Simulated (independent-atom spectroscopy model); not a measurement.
Simulated ion backscattering from a thin film (Rutherford cross sections with L'Ecuyer screening, mean atomic weights, no energy loss or resonances); ideal resolution, and atoms about as light as the ion give no peak. Conditions: 1 MeV ⁴He ions, scattering angle 120°.

Question: Which composition gives this spectrum?

```csv
energy (keV),relative intensity
464,1.8
735,5.3
944,100.0
```

In this model the signal per atom, relative to the largest, is 0.00894 for the peak at 464, 0.0535 for the peak at 735, 1.00 for the peak at 944.

A. K₃BiO₃
B. KBiO₃
C. K₃BiO₄
D. KBiO₂

Answer: D. Assignments: 464 O, 735 K, 944 Bi. Intensity over signal per atom gives O 1.8/0.00894 ≈ 200, K 5.3/0.0535 ≈ 100, Bi 100.0/1.00 ≈ 100, in the ratio 2 : 1 : 1.
